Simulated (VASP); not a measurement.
# NbC (Niobocarbide) (Fm-3m) in VASP: single point with PBEsol

Aim: the single point of NbC (Niobocarbide) with PBEsol.

Everything below comes from runs of VASP 6.6.1. Logs are shortened: lines on timing, memory, paths and dates and some standing lists are left out, and cuts for length are marked.

**1. The structure**

The structure is cubic, space group Fm-3m (No. 225). Conventional cell: a = 4.469 Å, b = 4.469 Å, c = 4.469 Å, α = 90.00°, β = 90.00°, γ = 90.00°. Nb (site symmetry m-3m) has 6 C at 2.23 Å as nearest neighbours. Around C (site symmetry m-3m) lie 6 Nb at 2.23 Å.

**2. Single point, PBEsol**

run.py

```python
from ase import Atoms
from ase.calculators.vasp import Vasp
from ase.dft.bandgap import bandgap

atoms = Atoms(
    ['Nb', 'C'],
    cell=[[0.0, 2.23455, 2.23455], [2.23455, 0.0, 2.23455], [2.23455, 2.23455, 0.0]],
    scaled_positions=[[0.0, 0.0, 0.0], [0.5, 0.5, 0.5]],
    pbc=True,
)
calc = Vasp(
    directory='calc',
    xc='pbesol',
    pp='PBE',
    setups='gw',
    prec='Accurate',
    encut=550,
    ediff=1e-06,
    ismear=0,
    sigma=0.05,
    lreal=False,
    lasph=True,
    nelm=100,
    algo='Normal',
    isif=2,
    lwave=False,
    lcharg=False,
    kpts=[10, 10, 10],
    gamma=True,
    nbands=16,
)
atoms.calc = calc

print('energy (eV):', atoms.get_potential_energy())
print('free energy (eV):', atoms.get_potential_energy(force_consistent=True))
print('forces (eV/A):')
print(atoms.get_forces())
print('stress (eV/A^3, Voigt):', atoms.get_stress())
print('Fermi level (eV):', calc.get_fermi_level())
gap, top, bottom = bandgap(calc)
print('band gap (eV):', gap, 'from (spin, k, band)', top, 'to', bottom)
```

Potentials or basis: VASP PAW PBE potentials, release 64 (Nb_sv_GW, C_GW).

Started as:

```sh
$ python run.py
```

The log of the run:

```text
energy (eV): -23.14884535
free energy (eV): -23.14920064
forces (eV/A):
[[ 0.  0. -0.]
 [ 0.  0.  0.]]
stress (eV/A^3, Voigt): [ 0.03065373  0.03065373  0.03065373 -0.         -0.         -0.        ]
Fermi level (eV): 11.95083284
band gap (eV): 0.0 from (spin, k, band) (None, None, None) to (None, None, None)
```

OUTCAR:

```text
ENCUT = 550.000000
   EDIFF = 1.00e-06
   GGA = PS
   PREC = Accurate
   ISIF = 2
   ISMEAR = 0
   NELM = 100
   LASPH = .TRUE.
   LREAL = .FALSE.

 ion  position               nearest neighbor table
   1  0.000  0.000  0.000-   2 2.23   2 2.23   2 2.23   2 2.23   2 2.23   2 2.23
   2  0.500  0.500  0.500-   1 2.23   1 2.23   1 2.23   1 2.23   1 2.23   1 2.23

  LATTYP: Found a face centered cubic cell.
 ALAT       =     4.4691000000

  Lattice vectors:

 A1 = (   0.0000000000,   2.2345500000,   2.2345500000)
 A2 = (   2.2345500000,   0.0000000000,   2.2345500000)
 A3 = (   2.2345500000,   2.2345500000,   0.0000000000)

Analysis of symmetry for initial positions (statically):
=====================================================================
 Subroutine PRICEL returns:
 Original cell was already a primitive cell.

 Routine SETGRP: Setting up the symmetry group for a
 face centered cubic supercell.

 Subroutine GETGRP returns: Found 48 space group operations
 (whereof 48 operations were pure point group operations)
 out of a pool of 48 trial point group operations.

The static configuration has the point symmetry O_h .

Analysis of symmetry for dynamics (positions and initial velocities):
=====================================================================
 Subroutine PRICEL returns:
 Original cell was already a primitive cell.

 Routine SETGRP: Setting up the symmetry group for a
 face centered cubic supercell.

 Subroutine GETGRP returns: Found 48 space group operations
 (whereof 48 operations were pure point group operations)
 out of a pool of 48 trial point group operations.

The dynamic configuration has the point symmetry O_h .

 Subroutine INISYM returns: Found 48 space group operations
 (whereof 48 operations are pure point group operations),
 and found     1 'primitive' translations

----------------------------------------------------------------------------------------

                                     Primitive cell

  volume of cell :      22.3152

  direct lattice vectors                    reciprocal lattice vectors
     0.000000000  2.234550000  2.234550000    -0.223758699  0.223758699  0.223758699
     2.234550000  0.000000000  2.234550000     0.223758699 -0.223758699  0.223758699
     2.234550000  2.234550000  0.000000000     0.223758699  0.223758699 -0.223758699

  length of vectors
     3.160130916  3.160130916  3.160130916     0.387561435  0.387561435  0.387561435

  position of ions in fractional coordinates (direct lattice)
     0.000000000  0.000000000  0.000000000
     0.500000000  0.500000000  0.500000000

  ion indices of the primitive-cell ions
   primitive index   ion index
                 1           1
                 2           2

----------------------------------------------------------------------------------------

 KPOINTS: KPOINTS created by Atomic Simulation Env

Automatic generation of k-mesh.
 Grid dimensions read from file:
 generate k-points for:   10   10   10

 Generating k-lattice:

  Cartesian coordinates                     Fractional coordinates (reciprocal lattice)
    -0.022375870  0.022375870  0.022375870     0.100000000  0.000000000  0.000000000
     0.022375870 -0.022375870  0.022375870     0.000000000  0.100000000  0.000000000
     0.022375870  0.022375870 -0.022375870     0.000000000  0.000000000  0.100000000

  Length of vectors
     0.038756143  0.038756143  0.038756143

  Shift w.r.t. Gamma in fractional coordinates (k-lattice)
     0.000000000  0.000000000  0.000000000

 Subroutine IBZKPT returns following result:
 ===========================================

 Found     47 irreducible k-points:

 Following reciprocal coordinates:
            Coordinates               Weight
  0.000000  0.000000  0.000000      1.000000
  0.100000  0.000000  0.000000      8.000000
  0.200000  0.000000  0.000000      8.000000
  0.300000  0.000000  0.000000      8.000000
  0.400000  0.000000  0.000000      8.000000
  0.500000  0.000000  0.000000      4.000000
[... 16 lines left out ...]
  0.300000  0.300000  0.000000      6.000000
  0.400000  0.300000  0.000000     24.000000
 [... further k-points ...]
   k-points           NKPTS =     47   k-points in BZ     NKDIM =     47   number of bands    NBANDS=     16
   number of dos      NEDOS =    301   number of ions     NIONS =      2
   total plane-waves  NPLWV =  13824
   dimension x,y,z NGX =    24 NGY =   24 NGZ =   24
   dimension x,y,z NGXF=    48 NGYF=   48 NGZF=   48
   ions per type =               1   1
   NGX,Y,Z   is equivalent  to a cutoff of  12.63, 12.63, 12.63 a.u.
   NGXF,Y,Z  is equivalent  to a cutoff of  25.25, 25.25, 25.25 a.u.
 SYSTEM =  unknown system
   PREC   = accura    normal or accurate (medium, high low for compatibility)
   ISTART =      0    job   : 0-new  1-cont  2-samecut
   ICHARG =      2    charge: 1-file 2-atom 10-const
   ISPIN  =      1    spin polarized calculation?
   LNONCOLLINEAR =      F non collinear calculations
   LSORBIT =      F    spin-orbit coupling
   LASPH  =      T    aspherical Exc in radial PAW
   ENCUT  =  550.0 eV  40.42 Ry    6.36 a.u.   6.04  6.04  6.04*2*pi/ulx,y,z
   NELM   =    100;   NELMIN=  2; NELMDL= -5     # of ELM steps
   EDIFF  = 0.1E-05   stopping-criterion for ELM
   LREAL  =      F    real-space projection
   EDIFFG = 0.1E-04   stopping-criterion for IOM
   NSW    =      0    number of steps for IOM
   IBRION =     -1    ionic relax: 0-MD 1-quasi-New 2-CG
   NFREE  =      0    steps in history (QN), initial steepest desc. (CG)
   ISIF   =      2    stress and relaxation
   ISYM   =      2    0-nonsym 1-usesym 2-fastsym
   POTIM  = 0.5000    time-step for ionic-motion
   TEBEG  =    0.0;   TEEND  =   0.0 temperature during run
   PSTRESS=    0.0 pullay stress
   NELECT =      17.0000    total number of electrons
   NUPDOWN=      -1.0000    fix difference up-down
   EMIN   =  10.00;   EMAX   =-10.00  energy-range for DOS
   EFERMI =   0.00;   METHOD = LEGACY
   ISMEAR =     0;   SIGMA  =   0.05  broadening in eV -4-tet -1-fermi 0-gaus
   EFERMI_NEDOS =   21; number of points for ismear=-14 and -15
   IALGO  =     38    algorithm
   IMIX   =      4    mixing-type and parameters
     AMIX     =   0.40;   BMIX     =  1.00
     AMIX_MAG =   1.60;   BMIX_MAG =  1.00
  volume/ion in A,a.u.               =      11.16        75.30
  Fermi-wavevector in a.u.,A,eV,Ry     =   1.495172  2.825465 30.416346  2.235538
  Thomas-Fermi vector in A             =   2.607351
   LORBIT       =      0    0 simple, 1 ext, 2 COOP (PROOUT), +10 PAW based schemes
   GGA     = PS    functional components
   LHFCALC =     F    Hartree Fock is set to
   AEXX    =    0.0000 exact exchange contribution
   IVDW    =     0    specifies the selected vdW correction
   LEPSILON=     F    determine dielectric tensor
   LRPA    =     F    only Hartree local field effects (RPA)
 non-spin polarized calculation
 Gauss-broadening in eV      SIGMA  =   0.05
  energy-cutoff  :      550.00
  volume of cell :       22.32
 maximum number of plane-waves:       666
   NGX = 13   NGY = 13   NGZ = 13

 number of electron      16.9999999 magnetization

 Free energy of the ion-electron system (eV)
  ---------------------------------------------------
  ext. energy  EPLUGINS =         0.00000000
  ---------------------------------------------------
  free energy    TOTEN  =       -23.14920064 eV

  energy without entropy =      -23.14849006  energy(sigma->0) =      -23.14884535

 E-fermi :  11.9508     XC(G=0): -13.2222

 val. band max:       11.9097222322   @ k =  -0.4000   0.4000   0.1000
 cond. band min:      12.1710403375   @ k =  -0.2000   0.2000   0.0000
 fundamental gap:      0.2613181053
 Fermi energy:        11.9508328436

 k-point     1 :       0.0000    0.0000    0.0000
  band No.  band energies     occupation
      1     -43.5393      2.00000
      2     -19.2824      2.00000
      3     -19.2824      2.00000
      4     -19.2824      2.00000
      5      -1.3230      2.00000
      6      10.7508      2.00000
[... 8 lines left out ...]
     15      21.9537      0.00000
     16      34.3333      0.00000
[... 419 lines left out ...]
 k-point    24 :       0.4000    0.3000    0.0000
  band No.  band energies     occupation
      1     -43.4232      2.00000
      2     -19.9011      2.00000
      3     -19.5309      2.00000
      4     -19.5044      2.00000
      5       0.4160      2.00000
      6       6.8738      2.00000
[... 8 lines left out ...]
     15      24.7366      0.00000
     16      27.4389      0.00000

 [... further k-points ...]
[... 5 lines left out ...]
  --------------------------------------------------------------------------------------
  -------------------------------------------------------------------------------------
  Total       -0.6840429     -0.6840429     -0.6840429      0.0000000     -0.0000000      0.0000000
  in kB      -49.1126900    -49.1126900    -49.1126900      0.0000000     -0.0000000      0.0000000
  external PRESSURE =     -49.1126900 kB  Pullay stress =       0.0000000 kB

 VOLUME and BASIS-vectors are now :
 -----------------------------------------------------------------------------
  energy-cutoff  :      550.00
  volume of cell :       22.32
      direct lattice vectors                 reciprocal lattice vectors
     0.000000000  2.234550000  2.234550000    -0.223758699  0.223758699  0.223758699
     2.234550000  0.000000000  2.234550000     0.223758699 -0.223758699  0.223758699
     2.234550000  2.234550000  0.000000000     0.223758699  0.223758699 -0.223758699

 POSITION                                       TOTAL-FORCE (eV/Angst)
 -----------------------------------------------------------------------------------
      0.00000      0.00000      0.00000         0.000000      0.000000     -0.000000
      2.23455      2.23455      2.23455         0.000000      0.000000      0.000000
 -----------------------------------------------------------------------------------
    total drift:                                0.000000     -0.000000     -0.000000

  FREE ENERGIE OF THE ION-ELECTRON SYSTEM (eV)
  ---------------------------------------------------
  free  energy   TOTEN  =       -23.1492006438 eV

  energy  without entropy=      -23.1484900554  energy(sigma->0) =      -23.14884535
```

INCAR:

```text
ENCUT = 550.000000
SIGMA = 0.050000
EDIFF = 1.00e-06
ALGO = Normal
GGA = PS
PREC = Accurate
ISIF = 2
ISMEAR = 0
NBANDS = 16
NELM = 100
LASPH = .TRUE.
LCHARG = .FALSE.
LWAVE = .FALSE.
LREAL = .FALSE.
```

Run time: 17 s. Hardware: 1 thread of Intel Xeon Platinum 8259CL at 2.50GHz (Skylake/Cascade Lake), shared host; peak memory 0.16 GiB.

Results:

```yaml
Free_energy: -23.1492 eV
Pressure: -4.9 GPa
Band_gap_on_the_k_mesh: none (metal or under the smearing width)
```

Caveat: the PAW data sets were made with another functional, which shifts forces and pressure a little.
